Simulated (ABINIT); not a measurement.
# Ir (Fm-3m) in ABINIT: further runs, part 2 of 2

ABINIT 10.8.3 (patched build).

### Step 4. Positron lifetime, PBE

The input, run.abi:

```
ndtset 2

pp_dirpath "./"
pseudos "Ir.GGA_PBE-JTH.xml"

acell 2.7090675001 2.7090675001 2.7090675001 Angstrom
rprim
     0.0000000000     0.7071067812     0.7071067812
     0.7071067812     0.0000000000     0.7071067812
     0.7071067812     0.7071067812     0.0000000000
ntypat 1
znucl 77
natom 1
typat 1
xred
            0.0            0.0            0.0

ecut 12.0
pawecutdg 24.0

ixc 11

nstep 80

iomode 3
prteig 0
prtebands 0
prtwf 0

kptopt1 1
ngkpt1 8 8 8
nshiftk1 1
shiftk1 0.0 0.0 0.0
nband1 12
occopt1 3
tsmear1 0.00734986
tolvrs1 1.0e-10
prtden1 1

positron2 1
ixcpositron2 1
getden2 1
kptopt2 0
nkpt2 1
kpt2 0.0 0.0 0.0
nband2 1
occopt2 2
occ2 1.0
posocc2 1.0
toldfe2 1.0e-7
nline2 10
nnsclo2 2
optforces2 0
optstress2 0
prtden2 0
```

Potentials or basis: JTH PAW PBE v2.0.

The run is started by

```bash
$ abinit run.abi > log 2>&1
```

run.abo:

```text
.Version 10.8.3 of ABINIT
 DATASET    1 : space group Fm -3 m (#225); Bravais cF (face-center cubic)
================================================================================
 Values of the parameters that define the memory need for DATASET  1.
     intxc =       0    ionmov =       0      iscf =      17    lmnmax =      18
     lnmax =       6     mgfft =      16  mpssoang =       3    mqgrid =    3001
     natom =       1  nloc_mem =       2    nspden =       1   nspinor =       1
    nsppol =       1      nsym =      48    n1xccc =       1    ntypat =       1
    occopt =       3   xclevel =       2
       mpw =         200          nfft =        4096          nkpt =          29
 PAW method is used; the additional fine FFT grid is defined by:
   mgfftf=        24    nfftf =     13824
================================================================================
================================================================================

 DATASET    2 : space group Fm -3 m (#225); Bravais cF (face-center cubic)
================================================================================
 Values of the parameters that define the memory need for DATASET  2.
     intxc =       0    ionmov =       0      iscf =      17    lmnmax =      18
     lnmax =       6     mgfft =      16  mpssoang =       3    mqgrid =    3001
     natom =       1  nloc_mem =       2    nspden =       1   nspinor =       1
    nsppol =       1      nsym =      48    n1xccc =       1    ntypat =       1
    occopt =       2   xclevel =       2
       mpw =          85          nfft =        4096          nkpt =           1
 PAW method is used; the additional fine FFT grid is defined by:
   mgfftf=        24    nfftf =     13824
================================================================================
================================================================================

--------------------------------------------------------------------------------
------------- Echo of variables that govern the present computation ------------
--------------------------------------------------------------------------------
 -outvars: echo values of preprocessed input variables --------
            acell      5.1193956318E+00  5.1193956318E+00  5.1193956318E+00 Bohr
              amu      1.92220000E+02
             ecut      1.20000000E+01 Hartree
           getden1          0
           getden2          1
              ixc          11
           jdtset        1    2
           kptopt1          1
           kptopt2          0
         kptrlatt        8    0    0      0    8    0      0    0    8
          kptrlen1     4.09551651E+01
          kptrlen2     3.00000000E+01
[... 382 lines left out ...]
   Plane-wave contribution to ann.rate with IPM (ns-1) =  8.73598093E+00
   Plane-wave core contrb. to ann.rate with IPM (ns-1) =  2.00092277E-02

      (*) IPM=Independent particle Model

================================================================================

 ----iterations are completed or convergence reached----

 Mean square residual over all n,k,spin=   12.098E-26; max=  12.098E-26
 reduced coordinates (array xred) for    1 atoms
       0.000000000000      0.000000000000      0.000000000000
 rms dE/dt=  0.0000E+00; max dE/dt=  0.0000E+00; dE/dt below (all hartree)
    1       0.000000000000      0.000000000000      0.000000000000

 cartesian coordinates (angstrom) at end:
    1      0.00000000000000     0.00000000000000     0.00000000000000
 length scales=  5.119395631787  5.119395631787  5.119395631787 bohr
              =  2.709067500100  2.709067500100  2.709067500100 angstroms
 Fermi (or HOMO) energy (hartree) =  -0.30450   Average Vxc (hartree)=  -0.37620
 Eigenvalues (hartree) for nkpt=   1  k points:
 kpt#   1, nband=  1, wtk=  1.00000, kpt=  0.0000  0.0000  0.0000 (reduced coord)
  -0.30450

--- !EnergyTerms
iteration_state     : {dtset: 2, }
comment             : Components of total free energy in Hartree
kinetic             :  3.71946393611268E-01
local_psp           : -1.13199119110645E+00
PAW spherical_terms :  1.83024741746803E-01
positronic          : -5.77020055748382E-01
electronic          : -7.70468687354215E+01
electron_positron_interaction:  2.72529365940973E-01
total_energy        : -7.73513594252289E+01
total_energy_eV     : -2.10483771797161E+03
...

--- !EnergyTermsDC
iteration_state     : {dtset: 2, }
comment             : '"Double-counting" decomposition of free energy'
band_energy         : -3.04498964843212E-01
PAW spherical_terms :  0.00000000000000E+00
electron_positron_dc: -2.72529365942418E-01
positronic          : -5.77028330785628E-01
electronic          : -7.70468687354215E+01
electron_positron_interaction:  2.72529365940973E-01
total_energy_dc     : -7.73513677002661E+01
total_energy_dc_eV  : -2.10483794314684E+03
...

== END DATASET(S) ==============================================================
================================================================================

 -outvars: echo values of variables after computation  --------
            acell      5.1193956318E+00  5.1193956318E+00  5.1193956318E+00 Bohr
           etotal1    -7.7046868735E+01
           etotal2    -7.7351367700E+01
            fcart1    -0.0000000000E+00 -0.0000000000E+00 -0.0000000000E+00
            fcart2     9.9999999999E+99  9.9999999999E+99  9.9999999999E+99
            rprim      0.0000000000E+00  7.0710678120E-01  7.0710678120E-01
                       7.0710678120E-01  0.0000000000E+00  7.0710678120E-01
                       7.0710678120E-01  7.0710678120E-01  0.0000000000E+00
           strten1    -4.4030120489E-04 -4.4030120489E-04 -4.4030120489E-04
                       0.0000000000E+00  0.0000000000E+00  0.0000000000E+00
           strten2     9.9999999999E+99  9.9999999999E+99  9.9999999999E+99
                       9.9999999999E+99  9.9999999999E+99  9.9999999999E+99
 Calculation completed.
```

What came out:

```yaml
Free_energy: -2096.5521 eV
Band_gap_on_the_k_mesh: none (metal or under the smearing width)
Positron_lifetime_one_positron_a_cell: 90 ps
Positron_lifetime_core_in_the_independent-particle_model: 84 ps
Positron_lifetime: 83 ps
```

Caveat: the PAW basis is incomplete for the positron. Spin-orbit coupling is left out, which matters for the levels of Ir.

### Step 5. Overview

| task | level | potentials or basis | cell | k mesh | cutoff (eV) | smearing | cutoff smearing ecutsm (Ha) | stop of the response cycle (tolvrs) | acoustic sum rule (asr) | ions in elastic constants | bands in the sums | gap on the mesh (eV) |
| --- | --- | --- | --- | --- | --- | --- | --- | --- | --- | --- | --- | --- |
| elastic constants | LDA | PseudoDojo NC SR LDA v0.4.1 standard | cell relaxed at zero pressure by an earlier run | 20 × 20 × 20 | 816 | fermi-dirac 0.1 eV | 0.5 | 1e-09 | 1 | relaxed | - | none |
| optical spectrum | LDA | PseudoDojo NC SR LDA v0.4.1 standard | as given | 12 × 12 × 12, with 4 shifts | 707 | fermi-dirac 0.1 eV | - | - | - | - | 16 | - |
| positron lifetime | PBE | JTH PAW PBE v2.0 | as given | 8 × 8 × 8 | 327 | fermi-dirac 0.2 eV | - | - | - | - | - | none |

Alike in all rows: no spin polarisation.

Caveats: the mesh is coarse for a metal's response (some runs); the intraband (Drude) term is left out (some runs); spectra need much finer meshes, so this one isn't converged (some runs); independent-particle spectra lack excitons (some runs); the PAW basis is incomplete for the positron (some runs).

Total energies depend on the potentials used, so only differences within one code and one set of settings carry meaning.
